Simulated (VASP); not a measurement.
# CaNi2As2 (I4/mmm) in VASP: single point with LDA

Aim: the single point of CaNi2As2 with LDA.

All numbers are computed with VASP 6.6.1; they aren't measurements. Logs are shortened: lines on timing, memory, paths and dates and some standing lists are left out, and cuts for length are marked.

## Step 1: Starting point

Symmetry: I4/mmm, No. 139, tetragonal system. The conventional cell has a = 4.057 Å, b = 4.057 Å, c = 9.946 Å, α = 90.00°, β = 90.00°, γ = 90.00°. Around Ca (site symmetry 4/mmm) lie 8 As at 3.16 Å and 8 Ni at 3.21 Å. Ni (site symmetry -4m2) is surrounded by 4 As at 2.34 Å. As (site symmetry 4mm) is surrounded by 4 Ni at 2.34 Å and 1 As at 2.63 Å.

The cell is a database's computed one.

## Step 2: Single point, LDA

INCAR

```
PREC = Accurate ; ENCUT = 520
EDIFF = 1E-7 ; ISMEAR = 0
SIGMA = 0.1 ; LREAL = False
LASPH = True ; NELM = 100
ALGO = Normal ; ISIF = 2
LWAVE = False ; LCHARG = False
NBANDS = 28
```

KPOINTS

```
Automatic mesh
0
Gamma
  6 6 6
```

POSCAR

```
CaNi2As2
1.0
   -2.0284436171      2.0284436171      4.9731186987
    2.0284436171     -2.0284436171      4.9731186987
    2.0284436171      2.0284436171     -4.9731186987
Ca Ni As
1 2 2
Direct
    0.0000000000      0.0000000000      0.0000000000
    0.7500000000      0.2500000000      0.5000000000
    0.2500000000      0.7500000000      0.5000000000
    0.3678018000      0.3678018000      0.0000000000
    0.6321982000      0.6321982000      0.0000000000
```

Potentials or basis: VASP PAW LDA potentials, release 64 (Ca_sv, Ni, As).

On the command line:

```
> cat potpaw_LDA.64/Ca_sv/POTCAR potpaw_LDA.64/Ni/POTCAR potpaw_LDA.64/As/POTCAR > POTCAR
> mpirun -np 1 vasp_std > vasp.out
```

OUTCAR:

```text
PREC = Accurate
   ENCUT = 520
   EDIFF = 1E-7
   ISMEAR = 0
   LREAL = False
   LASPH = True
   NELM = 100
   ISIF = 2

 ion  position               nearest neighbor table
   1  0.000  0.000  0.000-
   2  0.750  0.250  0.500-   4 2.34   5 2.34   4 2.34   5 2.34   3 2.87   3 2.87   3 2.87   3 2.87

   3  0.250  0.750  0.500-   4 2.34   5 2.34   4 2.34   5 2.34   2 2.87   2 2.87   2 2.87   2 2.87

   4  0.368  0.368  0.000-   2 2.34   3 2.34   3 2.34   2 2.34   5 2.63
   5  0.632  0.632  0.000-   3 2.34   2 2.34   2 2.34   3 2.34   4 2.63

  LATTYP: Found a body centered tetragonal cell.
 ALAT       =     4.0568872342
 C/A-ratio  =     2.4516918571

  Lattice vectors:

 A1 = (  -2.0284436171,   2.0284436171,   4.9731186987)
 A2 = (   2.0284436171,  -2.0284436171,   4.9731186987)
 A3 = (   2.0284436171,   2.0284436171,  -4.9731186987)

Analysis of symmetry for initial positions (statically):
=====================================================================
 Subroutine PRICEL returns:
 Original cell was already a primitive cell.

 Routine SETGRP: Setting up the symmetry group for a
 body centered tetragonal supercell.

 Subroutine GETGRP returns: Found 16 space group operations
 (whereof 16 operations were pure point group operations)
 out of a pool of 16 trial point group operations.

The static configuration has the point symmetry D_4h.

Analysis of symmetry for dynamics (positions and initial velocities):
=====================================================================
 Subroutine PRICEL returns:
 Original cell was already a primitive cell.

 Routine SETGRP: Setting up the symmetry group for a
 body centered tetragonal supercell.

 Subroutine GETGRP returns: Found 16 space group operations
 (whereof 16 operations were pure point group operations)
 out of a pool of 16 trial point group operations.

The dynamic configuration has the point symmetry D_4h.

 Subroutine INISYM returns: Found 16 space group operations
 (whereof 16 operations are pure point group operations),
 and found     1 'primitive' translations

----------------------------------------------------------------------------------------

                                     Primitive cell

  volume of cell :      81.8492

  direct lattice vectors                    reciprocal lattice vectors
    -2.028443617  2.028443617  4.973118699     0.000000000  0.246494404  0.100540532
     2.028443617 -2.028443617  4.973118699     0.246494404  0.000000000  0.100540532
     2.028443617  2.028443617 -4.973118699     0.246494404  0.246494404  0.000000000

  length of vectors
     5.741173800  5.741173800  5.741173800     0.266210236  0.266210236  0.348595729

  position of ions in fractional coordinates (direct lattice)
     0.000000000  0.000000000  0.000000000
     0.750000000  0.250000000  0.500000000
     0.250000000  0.750000000  0.500000000
     0.367801800  0.367801800  0.000000000
     0.632198200  0.632198200  0.000000000

  ion indices of the primitive-cell ions
   primitive index   ion index
                 1           1
                 2           2
                 3           3
                 4           4
                 5           5

----------------------------------------------------------------------------------------

 KPOINTS: Automatic mesh

Automatic generation of k-mesh.
 Grid dimensions read from file:
 generate k-points for:    6    6    6

 Generating k-lattice:

  Cartesian coordinates                     Fractional coordinates (reciprocal lattice)
     0.000000000  0.041082401  0.016756755     0.166666667 -0.000000000  0.000000000
     0.041082401  0.000000000  0.016756755    -0.000000000  0.166666667  0.000000000
     0.041082401  0.041082401  0.000000000     0.000000000  0.000000000  0.166666667

  Length of vectors
     0.044368373  0.044368373  0.058099288

  Shift w.r.t. Gamma in fractional coordinates (k-lattice)
     0.000000000  0.000000000  0.000000000

 Subroutine IBZKPT returns following result:
 ===========================================

 Found     30 irreducible k-points:

 Following reciprocal coordinates:
            Coordinates               Weight
  0.000000  0.000000  0.000000      1.000000
  0.166667 -0.000000  0.000000      8.000000
  0.333333  0.000000 -0.000000      8.000000
  0.500000  0.000000 -0.000000      4.000000
  0.166667  0.166667 -0.000000      8.000000
  0.333333  0.166667  0.000000     16.000000
[... 16 lines left out ...]
 -0.333333 -0.333333  0.166667      8.000000
 -0.166667 -0.333333  0.166667      8.000000
 [... further k-points ...]
   k-points           NKPTS =     30   k-points in BZ     NKDIM =     30   number of bands    NBANDS=     28
   number of dos      NEDOS =    301   number of ions     NIONS =      5
   total plane-waves  NPLWV = 110592
   dimension x,y,z NGX =    48 NGY =   48 NGZ =   48
   dimension x,y,z NGXF=    96 NGYF=   96 NGZF=   96
   ions per type =               1   2   2
   NGX,Y,Z   is equivalent  to a cutoff of  13.90, 13.90, 13.90 a.u.
   NGXF,Y,Z  is equivalent  to a cutoff of  27.80, 27.80, 27.80 a.u.
 SYSTEM =  unknown system
   PREC   = accura    normal or accurate (medium, high low for compatibility)
   ISTART =      0    job   : 0-new  1-cont  2-samecut
   ICHARG =      2    charge: 1-file 2-atom 10-const
   ISPIN  =      1    spin polarized calculation?
   LNONCOLLINEAR =      F non collinear calculations
   LSORBIT =      F    spin-orbit coupling
   LASPH  =      T    aspherical Exc in radial PAW
   ENCUT  =  520.0 eV  38.22 Ry    6.18 a.u.  10.67 10.67 10.67*2*pi/ulx,y,z
   NELM   =    100;   NELMIN=  2; NELMDL= -5     # of ELM steps
   EDIFF  = 0.1E-06   stopping-criterion for ELM
   LREAL  =      F    real-space projection
   EDIFFG = 0.1E-05   stopping-criterion for IOM
   NSW    =      0    number of steps for IOM
   IBRION =     -1    ionic relax: 0-MD 1-quasi-New 2-CG
   NFREE  =      0    steps in history (QN), initial steepest desc. (CG)
   ISIF   =      2    stress and relaxation
   ISYM   =      2    0-nonsym 1-usesym 2-fastsym
   POTIM  = 0.5000    time-step for ionic-motion
   TEBEG  =    0.0;   TEEND  =   0.0 temperature during run
   PSTRESS=    0.0 pullay stress
   NELECT =      40.0000    total number of electrons
   NUPDOWN=      -1.0000    fix difference up-down
   EMIN   =  10.00;   EMAX   =-10.00  energy-range for DOS
   EFERMI =   0.00;   METHOD = LEGACY
   ISMEAR =     0;   SIGMA  =   0.10  broadening in eV -4-tet -1-fermi 0-gaus
   EFERMI_NEDOS =   21; number of points for ismear=-14 and -15
   IALGO  =     38    algorithm
   IMIX   =      4    mixing-type and parameters
     AMIX     =   0.40;   BMIX     =  1.00
     AMIX_MAG =   1.60;   BMIX_MAG =  1.00
  volume/ion in A,a.u.               =      16.37       110.47
  Fermi-wavevector in a.u.,A,eV,Ry     =   1.289506  2.436812 22.624107  1.662825
  Thomas-Fermi vector in A             =   2.421394
   LORBIT       =      0    0 simple, 1 ext, 2 COOP (PROOUT), +10 PAW based schemes
   GGA     = CA    functional components
   LHFCALC =     F    Hartree Fock is set to
   AEXX    =    0.0000 exact exchange contribution
   IVDW    =     0    specifies the selected vdW correction
   LEPSILON=     F    determine dielectric tensor
   LRPA    =     F    only Hartree local field effects (RPA)
 non-spin polarized calculation
 Gauss-broadening in eV      SIGMA  =   0.10
  energy-cutoff  :      520.00
  volume of cell :       81.85
 maximum number of plane-waves:      2239
 NGX is ok and might be reduce to    48
   NGX = 21   NGY = 21   NGZ = 21

 number of electron      39.9999997 magnetization

 Free energy of the ion-electron system (eV)
  ---------------------------------------------------
  ext. energy  EPLUGINS =         0.00000000
  ---------------------------------------------------
  free energy    TOTEN  =       -29.87311015 eV

  energy without entropy =      -29.85784394  energy(sigma->0) =      -29.86547704

 E-fermi :   6.7857     XC(G=0): -11.3578

 val. band max:        6.7208849361   @ k =  -0.3333   0.1667   0.0000
 cond. band min:       6.8125908285   @ k =  -0.3333   0.5000   0.1667
 fundamental gap:      0.0917058924
 Fermi energy:         6.7856577166

 k-point     1 :       0.0000    0.0000    0.0000
  band No.  band energies     occupation
      1     -33.5017      2.00000
      2     -14.8426      2.00000
      3     -14.8426      2.00000
      4     -14.8393      2.00000
      5      -6.6437      2.00000
      6      -3.5913      2.00000
[... 20 lines left out ...]
     27      11.2404      0.00000
     28      11.8997      0.00000

 k-point     2 :       0.1667   -0.0000    0.0000
  band No.  band energies     occupation
      1     -33.5007      2.00000
      2     -14.8649      2.00000
      3     -14.8403      2.00000
      4     -14.8376      2.00000
      5      -6.4394      2.00000
      6      -3.7224      2.00000
[... 20 lines left out ...]
     27      11.2394      0.00000
     28      11.6357      0.00000

 k-point     3 :       0.3333    0.0000   -0.0000
  band No.  band energies     occupation
      1     -33.4987      2.00000
      2     -14.9087      2.00000
      3     -14.8356      2.00000
      4     -14.8341      2.00000
      5      -5.9343      2.00000
      6      -4.0477      2.00000
[... 20 lines left out ...]
     27      11.4319      0.00000
     28      11.6617      0.00000

 k-point     4 :       0.5000    0.0000   -0.0000
  band No.  band energies     occupation
      1     -33.4977      2.00000
      2     -14.9303      2.00000
      3     -14.8332      2.00000
      4     -14.8322      2.00000
      5      -5.5753      2.00000
      6      -4.3014      2.00000
[... 578 lines left out ...]
     27      10.9552      0.00000
     28      11.0335      0.00000

 k-point    23 :      -0.3333   -0.3333    0.1667
  band No.  band energies     occupation
      1     -33.4996      2.00000
      2     -14.8646      2.00000
      3     -14.8586      2.00000
      4     -14.8416      2.00000
      5      -5.8366      2.00000
      6      -4.5698      2.00000
[... 20 lines left out ...]
     27      11.2393      0.00000
     28      11.4003      0.00000

 k-point    24 :      -0.1667   -0.3333    0.1667
  band No.  band energies     occupation
      1     -33.5006      2.00000
      2     -14.8650      2.00000
      3     -14.8424      2.00000
      4     -14.8404      2.00000
      5      -6.1784      2.00000
      6      -4.2807      2.00000
[... 20 lines left out ...]
     27      11.1307      0.00000
     28      11.1832      0.00000

 [... further k-points ...]

------------------------ aborting loop because EDIFF is reached ----------------------------------------

  FORCE on cell =-STRESS in cart. coord.  units (eV):
  Direction    XX          YY          ZZ          XY          YZ          ZX
  --------------------------------------------------------------------------------------
  -------------------------------------------------------------------------------------
  Total       -2.9016801     -2.9016801     -2.6148907      0.0000000      0.0000000      0.0000000
  in kB      -56.7996179    -56.7996179    -51.1857908      0.0000000      0.0000000      0.0000000
  external PRESSURE =     -54.9283422 kB  Pullay stress =       0.0000000 kB

 VOLUME and BASIS-vectors are now :
 -----------------------------------------------------------------------------
  energy-cutoff  :      520.00
  volume of cell :       81.85
      direct lattice vectors                 reciprocal lattice vectors
    -2.028443617  2.028443617  4.973118699     0.000000000  0.246494404  0.100540532
     2.028443617 -2.028443617  4.973118699     0.246494404  0.000000000  0.100540532
     2.028443617  2.028443617 -4.973118699     0.246494404  0.246494404  0.000000000

 POSITION                                       TOTAL-FORCE (eV/Angst)
 -----------------------------------------------------------------------------------
      0.00000      0.00000      0.00000         0.000000      0.000000      0.000000
      0.00000      2.02844      2.48656         0.000000      0.000000     -0.000000
      2.02844      0.00000      2.48656         0.000000      0.000000     -0.000000
      0.00000      0.00000      3.65824         0.000000      0.000000     -0.055483
      0.00000      0.00000      6.28799        -0.000000     -0.000000      0.055483
 -----------------------------------------------------------------------------------
    total drift:                                0.000000     -0.000000      0.000000

  FREE ENERGIE OF THE ION-ELECTRON SYSTEM (eV)
  ---------------------------------------------------
  free  energy   TOTEN  =       -29.8731101501 eV

  energy  without entropy=      -29.8578439355  energy(sigma->0) =      -29.86547704
```

Run time: 2.7 min. Hardware: 1 thread of Intel Xeon Platinum 8559C (Emerald Rapids), shared host; peak memory 0.28 GiB.

What came out:

| Quantity | Value |
| --- | --- |
| Free energy | -29.8731 eV |
| Pressure | -5.5 GPa |
| Largest force | 0.055 eV/Å |
| Band gap on the k mesh | none (metal or under the smearing width) |

Forces in eV/Å, atoms in the order of the input:
```
Ca   0.000  0.000  0.000
Ni   0.000  0.000  0.000
Ni   0.000  0.000  0.000
As   0.000  0.000 -0.055
As   0.000  0.000  0.055
```

Caveat: the k mesh is coarse (spacing up to 0.37 Å⁻¹), so the values aren't converged.
